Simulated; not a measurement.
# RbCl (Fm-3m): dielectric-dependent hybrid calculation from a Python script

Wanted for RbCl (Fm-3m): a dielectric-dependent hybrid calculation.

Program: the Python package of the program. The levels of theory stand in the script. These are calculated values, not measurements.

### Step 1. The structure

It takes space group Fm-3m (No. 225, cubic). Conventional cell: a = 6.548 Å, b = 6.548 Å, c = 6.548 Å, α = 90.00°, β = 90.00°, γ = 90.00°. Rb (site symmetry m-3m) has 6 Cl at 3.27 Å in its first shell of neighbours. Cl (site symmetry m-3m) is surrounded by 6 Rb at 3.27 Å.

No structure file is read: the coordinates are typed or built in the script.

### Step 2. The script

rbcl.py reads:

```python
import dft as az
import numpy as np

MESH = (4, 4, 4)
OCCUPATIONS = 'fixed'


def count_gap(report):
    # lowest empty less highest filled band, counting bands; zero where they overlap
    return max(report.get('gap_by_band_count_ev') or 0.0, 0.0)

cell = (
    az.Lattice.fcc(6.548)
    .space_group(225)
    .atom('Rb', [0.0, 0.0, 0.0])
    .atom('Cl', [0.5, 0.0, 0.0])
    .primitive()
)

calc = (
    cell.calculation()
    .kpoints(mesh=MESH)
    .occupations(OCCUPATIONS)
    .band_table()
)
semilocal = calc.functional('pbe').run(threads=1).report
hybrid = calc.functional(exchange='pbe', correlation='pbe', exact_fraction='inverse_dielectric').run(threads=1).report
alpha = hybrid['hybrid']['exact_exchange_fraction']
print(f'fraction of exact exchange {alpha:.4f}, so eps_inf = {1 / alpha:.2f}')
print(f'gap by band count: {count_gap(semilocal):.3f} eV semilocal, {count_gap(hybrid):.3f} eV hybrid')
```

### Step 3. The calls as engine input

The engine receives this input (first run):

```yaml
crystal:
  lattice:
    bravais: fcc
    a: 6.548
  space_group: 225
  atoms:
    - { symbol: Rb, position: [0.0, 0.0, 0.0] }
    - { symbol: Cl, position: [0.5, 0.0, 0.0] }
  reduce_to_primitive: true
kpoints:
  mp_grid:
    grid: [4, 4, 4]
hamiltonian:
  xc: pbe
scf:
  occupations:
    method: fixed
output:
  eigenvalues: true
```

### Step 4. The run

Launch:

```console
$ python rbcl.py
```

Log:

```text
DeckWarning: basis.ecutwfc = 420 eV, auto-derived from the records' recommended cutoffs: set by Rb (normal level)
fraction of exact exchange 0.4249, so eps_inf = 2.35
gap by band count: 5.050 eV semilocal, 8.547 eV hybrid
```

(Warnings from the package without file and line.)

It took 23 s on 1 thread of Arm Neoverse V1, shared host; peak memory 0.83 GiB.

### Step 5. Inputs of later runs

The engine's inputs for the other runs:

Run 2, against run 1:

```diff
@@ -14 +14,5 @@
-  xc: pbe
+  xc:
+    exchange: pbe
+    correlation: pbe
+    exx:
+      coeff: inverse_dielectric
```

### Step 6. Run by run

The 2 runs, in the order started:

```csv
run,functional,hamiltonian.xc.exchange,hamiltonian.xc.correlation,energy (eV/atom),gap on the mesh (eV),SCF cycles,CPU time (s)
1,pbe,not set,not set,-2175.3742,5.05,6,0.54
2,not set,pbe,pbe,-2178.2104,8.55,12,21
```

Totals under unlike functionals or potentials can't be compared directly.

### Step 7. Summary of results

| quantity | value |
| --- | --- |
| runs compared | 2 |
| gap on the mesh | 5.05 (pbe) to 8.55 eV (the functional composed in the script) |

**Reading.** The fraction is 0.4249, one over a mean dielectric constant (a third of the trace) of 2.35. It opens the gap from 5.050 to 8.547 eV, by 3.50 eV. What to keep in mind:
- Gaps and levels are Kohn-Sham values on a finite set of k-points, without spin-orbit coupling.
- The gaps are those of a coarse mesh; the run finds the dielectric constant of the semilocal functional on meshes of its own.
